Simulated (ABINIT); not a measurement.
# PtS (P4_2/mmc) in ABINIT: single point with PBE

Aim: the single point of PtS with PBE.

All numbers are computed with ABINIT 10.8.3 (patched build); they aren't measurements. Logs are shortened: lines on timing, memory, paths and dates and some standing lists are left out, and cuts for length are marked. The log counts tension as positive stress, the text compression.

## 1. The structure

It takes space group P4_2/mmc (No. 131, tetragonal). The conventional cell has a = 3.494 Å, b = 3.494 Å, c = 6.116 Å, α = 90.00°, β = 90.00°, γ = 90.00°. Pt (site symmetry mmm) has 4 S at 2.32 Å as nearest neighbours. S (site symmetry -4m2) is surrounded by 4 Pt at 2.32 Å.

The cell comes from a database or a generator and needn't be the stable form of this composition.

## 2. Single point, PBE

The input, run.abi:

```
pp_dirpath "./"
pseudos "Pt.upf, S.upf"

acell 3.49446173 3.49446173 6.11629389 Angstrom
rprim
     1.0000000000     0.0000000000     0.0000000000
     0.0000000000     1.0000000000     0.0000000000
     0.0000000000     0.0000000000     1.0000000000
ntypat 2
znucl 78 16
natom 4
typat 1 1 2 2
xred
     0.0000000000     0.5000000000     0.0000000000
     0.5000000000     0.0000000000     0.5000000000
     0.0000000000     0.0000000000     0.2500000000
     0.0000000000     0.0000000000     0.7500000000

ecut 952.398519 eV

kptopt 1
ngkpt 6 6 4
nshiftk 1
shiftk 0.0 0.0 0.0

ixc 11

nband 29
occopt 3
tsmear 0.05 eV

nstep 100
tolvrs 1.0e-10

iomode 3
prtwf 0
prtden 0
prteig 0
prtebands 0
enunit 2
```

Potentials or basis: PseudoDojo NC SR PBE v0.4.1 standard.

Started as:

```
$ mpirun --bind-to none -np 4 abinit run.abi > log 2>&1
```

run.abo:

```text
.Version 10.8.3 of ABINIT
 Symmetries : space group P4_2/m m c (#131); Bravais tP (primitive tetrag.)
================================================================================
 Values of the parameters that define the memory need of the present run
     intxc =       0    ionmov =       0      iscf =       7    lmnmax =       8
     lnmax =       8     mgfft =      64  mpssoang =       4    mqgrid =    3079
     natom =       4  nloc_mem =       1    nspden =       1   nspinor =       1
    nsppol =       1      nsym =      16    n1xccc =    2501    ntypat =       2
    occopt =       3   xclevel =       2
       mpw =        5000          nfft =       82944          nkpt =          30
================================================================================
================================================================================

--------------------------------------------------------------------------------
------------- Echo of variables that govern the present computation ------------
--------------------------------------------------------------------------------
 -outvars: echo values of preprocessed input variables --------
            acell      6.6035756272E+00  6.6035756272E+00  1.1558120358E+01 Bohr
              amu      1.95080000E+02  3.20660000E+01
             ecut      3.50000000E+01 Hartree
           enunit           2
              ixc          11
         kptrlatt        6    0    0      0    6    0      0    0    4
          kptrlen      3.96214538E+01
            natom           4
            nband          29
            ngfft          36      36      64
             nkpt          30
            nstep         100
             nsym          16
           ntypat           2
           occopt           3
           prtden           0
        prtebands           0
           prteig           0
            prtwf           0
          spgroup         131
           tolvrs      1.00000000E-10
           tsmear      1.83746611E-03 Hartree
            typat      1  1  2  2
           xangst      0.0000000000E+00  1.7472308650E+00  0.0000000000E+00
                       1.7472308650E+00  0.0000000000E+00  3.0581469450E+00
                       0.0000000000E+00  0.0000000000E+00  1.5290734725E+00
                       0.0000000000E+00  0.0000000000E+00  4.5872204175E+00
            xcart      0.0000000000E+00  3.3017878136E+00  0.0000000000E+00
                       3.3017878136E+00  0.0000000000E+00  5.7790601788E+00
                       0.0000000000E+00  0.0000000000E+00  2.8895300894E+00
                       0.0000000000E+00  0.0000000000E+00  8.6685902682E+00
             xred      0.0000000000E+00  5.0000000000E-01  0.0000000000E+00
                       5.0000000000E-01  0.0000000000E+00  5.0000000000E-01
                       0.0000000000E+00  0.0000000000E+00  2.5000000000E-01
                       0.0000000000E+00  0.0000000000E+00  7.5000000000E-01
            znucl       78.00000   16.00000

================================================================================

 chkinp: Checking input parameters for consistency.

================================================================================
== DATASET  1 ==================================================================

--- !DatasetInfo
iteration_state: {dtset: 1, }
dimensions: {natom: 4, nkpt: 30, mband: 29, nsppol: 1, nspinor: 1, nspden: 1, mpw: 5000, }
cutoff_energies: {ecut:  35.0, pawecutdg:  -1.0, }
electrons: {nelect:   4.80000000E+01, charge:   0.00000000E+00, occopt:   3.00000000E+00, tsmear:   1.83746611E-03, }
meta: {optdriver: 0, ionmov: 0, optcell: 0, iscf: 7, paral_kgb: 0, }
...

 Exchange-correlation functional for the present dataset will be:
  GGA: Perdew-Burke-Ernzerhof functional - ixc=11
  J.P.Perdew, K.Burke, M.Ernzerhof, PRL 77, 3865 (1996)

 Real(R)+Recip(G) space primitive vectors, cartesian coordinates (Bohr,Bohr^-1):
 R(1)=  6.6035756  0.0000000  0.0000000  G(1)=  0.1514331  0.0000000  0.0000000
 R(2)=  0.0000000  6.6035756  0.0000000  G(2)=  0.0000000  0.1514331  0.0000000
 R(3)=  0.0000000  0.0000000 11.5581204  G(3)=  0.0000000  0.0000000  0.0865193
 Unit cell volume ucvol=  5.0401739E+02 bohr^3
 Angles (23,13,12)=  9.00000000E+01  9.00000000E+01  9.00000000E+01 degrees

 getcut: wavevector=  0.0000  0.0000  0.0000  ngfft=  36  36  64
         ecut(hartree)=     35.000   => boxcut(ratio)=   2.04703

--- Pseudopotential description ------------------------------------------------
- pspini: atom type   1  psp file is ./Pt.upf
12 -101130 3 -1 1374                          pspcod,pspxc,lmax,lloc,mmax
     nproj     2     2     2     2

- pspini: atom type   2  psp file is ./S.upf
12 -101130 2 -1 1146                          pspcod,pspxc,lmax,lloc,mmax
     nproj     2     2     2     0

   3.41359575E+03                                ecore*ucvol(ha*bohr**3)
--------------------------------------------------------------------------------

================================================================================

--- !BeginCycle
iteration_state: {dtset: 1, }
solver: {iscf: 7, nstep: 100, nline: 4, wfoptalg: 0, }
tolerances: {tolvrs: 1.00E-10, }
...

     iter   Etot(hartree)      deltaE(h)  residm     vres2
 ETOT  1  -282.83423332306    -2.828E+02 1.303E-01 5.281E+02
 ETOT  2  -282.98254187588    -1.483E-01 1.650E-02 1.255E+03
 ETOT  3  -283.31380406074    -3.313E-01 7.878E-03 2.024E+01
 ETOT  4  -283.31881023978    -5.006E-03 3.052E-03 6.926E-01
 ETOT  5  -283.31897096926    -1.607E-04 6.431E-04 3.907E-02
 ETOT  6  -283.31897941138    -8.442E-06 1.098E-03 3.576E-03
 ETOT  7  -283.31898031202    -9.006E-07 3.101E-04 7.424E-05
 ETOT  8  -283.31898032967    -1.765E-08 8.257E-04 9.438E-07
 ETOT  9  -283.31898032989    -2.194E-10 2.005E-04 9.195E-08
 ETOT 10  -283.31898032991    -1.859E-11 4.980E-04 1.021E-09
 ETOT 11  -283.31898032991    -1.762E-12 1.092E-04 5.861E-12

 At SCF step   11       vres2   =  5.86E-12 < tolvrs=  1.00E-10 =>converged.

 Cartesian components of stress tensor (hartree/bohr^3)
  sigma(1 1)= -4.41442336E-05  sigma(3 2)=  0.00000000E+00
  sigma(2 2)= -4.41442336E-05  sigma(3 1)=  0.00000000E+00
  sigma(3 3)= -3.26312665E-05  sigma(2 1)=  0.00000000E+00

--- !ResultsGS
iteration_state: {dtset: 1, }
comment   : Summary of ground state results
lattice_vectors:
- [  6.6035756,   0.0000000,   0.0000000, ]
- [  0.0000000,   6.6035756,   0.0000000, ]
- [  0.0000000,   0.0000000,  11.5581204, ]
lattice_lengths: [   6.60358,    6.60358,   11.55812, ]
lattice_angles: [ 90.000,  90.000,  90.000, ] # degrees, (23, 13, 12)
lattice_volume:   5.0401739E+02
convergence: {deltae: -1.762E-12, res2:  5.861E-12, residm:  1.092E-04, diffor: null, }
etotal    :  -2.83318980E+02
entropy   :   0.00000000E+00
fermie    :   3.21665436E-01
cartesian_stress_tensor: # hartree/bohr^3
- [ -4.41442336E-05,   0.00000000E+00,   0.00000000E+00, ]
- [  0.00000000E+00,  -4.41442336E-05,   0.00000000E+00, ]
- [  0.00000000E+00,   0.00000000E+00,  -3.26312665E-05, ]
pressure_GPa:   1.1859E+00
xred      :
- [  0.0000E+00,   5.0000E-01,   0.0000E+00, Pt]
- [  5.0000E-01,   0.0000E+00,   5.0000E-01, Pt]
- [  0.0000E+00,   0.0000E+00,   2.5000E-01,  S]
- [  0.0000E+00,   0.0000E+00,   7.5000E-01,  S]
cartesian_forces: # hartree/bohr
- [ -0.00000000E+00,  -0.00000000E+00,  -1.70629151E-31, ]
- [ -0.00000000E+00,  -0.00000000E+00,  -1.70629151E-31, ]
- [ -0.00000000E+00,  -0.00000000E+00,   2.38880811E-31, ]
- [ -0.00000000E+00,  -0.00000000E+00,   1.02377491E-31, ]
force_length_stats: {min:   1.02377491E-31, max:   2.38880811E-31, mean:   1.70629151E-31, }
...

 Integrated electronic density in atomic spheres:
 ------------------------------------------------
 Atom  Sphere_radius  Integrated_density
    1        2.00000         14.52300389
    2        2.00000         14.52300389
    3        2.00000          3.96515866
    4        2.00000          3.96515866
================================================================================

 ----iterations are completed or convergence reached----

 Mean square residual over all n,k,spin=   28.825E-08; max=  10.923E-05
 reduced coordinates (array xred) for    4 atoms
       0.000000000000      0.500000000000      0.000000000000
       0.500000000000      0.000000000000      0.500000000000
       0.000000000000      0.000000000000      0.250000000000
       0.000000000000      0.000000000000      0.750000000000
 rms dE/dt=  1.6421E-30; max dE/dt=  0.0000E+00; dE/dt below (all hartree)
    1       0.000000000000      0.000000000000      0.000000000000
    2       0.000000000000      0.000000000000      0.000000000000
    3       0.000000000000      0.000000000000     -0.000000000000
    4       0.000000000000      0.000000000000     -0.000000000000

 cartesian coordinates (angstrom) at end:
    1      0.00000000000000     1.74723086500000     0.00000000000000
    2      1.74723086500000     0.00000000000000     3.05814694500000
    3      0.00000000000000     0.00000000000000     1.52907347250000
    4      0.00000000000000     0.00000000000000     4.58722041750000

 cartesian forces (hartree/bohr) at end:
    1     -0.00000000000000    -0.00000000000000    -0.00000000000000
    2     -0.00000000000000    -0.00000000000000    -0.00000000000000
    3     -0.00000000000000    -0.00000000000000     0.00000000000000
    4     -0.00000000000000    -0.00000000000000     0.00000000000000
 frms,max,avg= 1.0237749E-31 2.3888081E-31   0.000E+00  0.000E+00  0.000E+00 h/b

 cartesian forces (eV/Angstrom) at end:
    1     -0.00000000000000    -0.00000000000000    -0.00000000000000
    2     -0.00000000000000    -0.00000000000000    -0.00000000000000
    3     -0.00000000000000    -0.00000000000000     0.00000000000000
    4     -0.00000000000000    -0.00000000000000     0.00000000000000
 frms,max,avg= 5.2644622E-30 1.2283745E-29   0.000E+00  0.000E+00  0.000E+00 e/A
 length scales=  6.603575627166  6.603575627166 11.558120357663 bohr
              =  3.494461730000  3.494461730000  6.116293890000 angstroms
 Fermi (or HOMO) energy (hartree) =   0.32167   Average Vxc (hartree)=  -0.41623
 Eigenvalues (hartree) for nkpt=  30  k points:
 kpt#   1, nband= 29, wtk=  0.00694, kpt=  0.0000  0.0000  0.0000 (reduced coord)
  -3.29873   -3.29873   -1.62536   -1.62536   -1.62227   -1.62189   -1.59479   -1.59479
  -0.25341   -0.17457   -0.01048    0.08326    0.08326    0.15707    0.19101    0.20648
   0.21218    0.21218    0.23343    0.23343    0.23483    0.24320    0.24605    0.25847
   0.43780    0.43780    0.44552    0.50518    0.57127
      occupation numbers for kpt#   1
   2.00000    2.00000    2.00000    2.00000    2.00000    2.00000    2.00000    2.00000
   2.00000    2.00000    2.00000    2.00000    2.00000    2.00000    2.00000    2.00000
   2.00000    2.00000    2.00000    2.00000    2.00000    2.00000    2.00000    2.00000
   0.00000    0.00000    0.00000    0.00000    0.00000
 prteigrs : prtvol=0 or 1, do not print more k-points.

 Fermi (or HOMO) energy (eV) =   8.75296   Average Vxc (eV)= -11.32613
 Eigenvalues (   eV  ) for nkpt=  30  k points:
 kpt#   1, nband= 29, wtk=  0.00694, kpt=  0.0000  0.0000  0.0000 (reduced coord)
 -89.76311  -89.76305  -44.22824  -44.22824  -44.14418  -44.13390  -43.39646  -43.39646
  -6.89558   -4.75039   -0.28521    2.26553    2.26553    4.27401    5.19770    5.61872
   5.77359    5.77359    6.35195    6.35195    6.38999    6.61789    6.69535    7.03323
  11.91324   11.91324   12.12319   13.74670   15.54510
 prteigrs : prtvol=0 or 1, do not print more k-points.

--- !EnergyTerms
iteration_state     : {dtset: 1, }
comment             : Components of total free energy in Hartree
kinetic             :  8.24809378443045E+01
hartree             :  6.59751518078822E+01
xc                  : -5.39521698518190E+01
Ewald energy        : -1.82186855649446E+02
psp_core            :  6.77277370918693E+00
local_psp           : -2.21340666762953E+02
non_local_psp       :  1.89318564462093E+01
internal            : -2.83318972456634E+02
'-kT*entropy'       : -7.87327603297737E-06
total_energy        : -2.83318980329910E+02
total_energy_eV     : -7.70950220457468E+03
band_energy         : -2.82179246533997E+01
...

 Cartesian components of stress tensor (hartree/bohr^3)
  sigma(1 1)= -4.41442336E-05  sigma(3 2)=  0.00000000E+00
  sigma(2 2)= -4.41442336E-05  sigma(3 1)=  0.00000000E+00
  sigma(3 3)= -3.26312665E-05  sigma(2 1)=  0.00000000E+00

-Cartesian components of stress tensor (GPa)         [Pressure=  1.1859E+00 GPa]
- sigma(1 1)= -1.29876819E+00  sigma(3 2)=  0.00000000E+00
- sigma(2 2)= -1.29876819E+00  sigma(3 1)=  0.00000000E+00
- sigma(3 3)= -9.60045007E-01  sigma(2 1)=  0.00000000E+00

== END DATASET(S) ==============================================================
================================================================================

 -outvars: echo values of variables after computation  --------
            acell      6.6035756272E+00  6.6035756272E+00  1.1558120358E+01 Bohr
           etotal     -2.8331898033E+02
            fcart     -0.0000000000E+00 -0.0000000000E+00 -1.7062915094E-31
                      -0.0000000000E+00 -0.0000000000E+00 -1.7062915094E-31
                      -0.0000000000E+00 -0.0000000000E+00  2.3888081131E-31
                      -0.0000000000E+00 -0.0000000000E+00  1.0237749056E-31
           strten     -4.4144233641E-05 -4.4144233641E-05 -3.2631266522E-05
                       0.0000000000E+00  0.0000000000E+00  0.0000000000E+00
           xangst      0.0000000000E+00  1.7472308650E+00  0.0000000000E+00
                       1.7472308650E+00  0.0000000000E+00  3.0581469450E+00
                       0.0000000000E+00  0.0000000000E+00  1.5290734725E+00
                       0.0000000000E+00  0.0000000000E+00  4.5872204175E+00
             xred      0.0000000000E+00  5.0000000000E-01  0.0000000000E+00
                       5.0000000000E-01  0.0000000000E+00  5.0000000000E-01
                       0.0000000000E+00  0.0000000000E+00  2.5000000000E-01
                       0.0000000000E+00  0.0000000000E+00  7.5000000000E-01
 Calculation completed.
```

It took 50 s on 4 MPI ranks of Arm Neoverse V1, shared host; peak memory 0.36 GiB.

What came out:

* Free energy: -7709.5022 eV
* Band gap on the k mesh: 0.46 eV, direct
* Valence electrons inside the program's atomic spheres: Pt 14.52; S 3.97

Caveat: the cutoff is too short for stress, so the log's stress isn't used; spin-orbit coupling is left out, which moves the levels of the heavy elements. A k mesh can miss the band edges.
